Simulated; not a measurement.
AlGaN2: random displacements

The calculation used DFT LDA, scalar-relativistic, plane waves, PAW. The runs took a 420 eV cutoff, a Γ-centred 12×12×6 mesh and Gaussian smearing (0.05 eV). No spin polarisation. Energies are free energies at this smearing, counted from the undisturbed cell; pressure is positive in compression.

The starting cell (relaxed at this level; it needn't be the usual structure):

```yaml
crystal:
  lattice:
    - [3.11940, 0.00000, 0.00000]
    - [-1.55970, 2.70148, 0.00000]
    - [0.00000, 0.00000, 5.05209]
  atoms:
    - { symbol: Al, position: [0.00000, 0.00000, 0.99952] }
    - { symbol: Ga, position: [0.66667, 0.33333, 0.49720] }
    - { symbol: N, position: [0.66667, 0.33333, 0.11284] }
    - { symbol: N, position: [0.00000, 0.00000, 0.62684] }
```

The atoms are displaced (Å, in the unstrained cell):

```tsv
atom	ux	uy	uz
Al1	-0.263	0.405	-0.246
Ga2	0.095	-0.417	0.598
N3	0.287	0.038	-0.245
N4	-0.119	-0.026	-0.107
```

The cell is not strained.

What are the energy change, the stress and the forces?

ΔE = 3702.9 meV/atom; stress (xx, yy, zz, yz, xz, xy; compression positive) (234.57, 42.27, 65.00, 36.29, -64.91, -105.07) GPa; gap on the mesh 2.15 eV.
| atom | Fx (eV/Å) | Fy | Fz |
| --- | --- | --- | --- |
| Al1 | 38.06 | -19.30 | -9.27 |
| Ga2 | -21.46 | 8.84 | -5.00 |
| N3 | -35.80 | 18.25 | 15.56 |
| N4 | 19.20 | -7.80 | -1.29 |

Cost: 1 run of about 1.4 core-minutes, on Intel Xeon Processor @ 2.50GHz (Skylake/Cascade Lake) (shared hosts).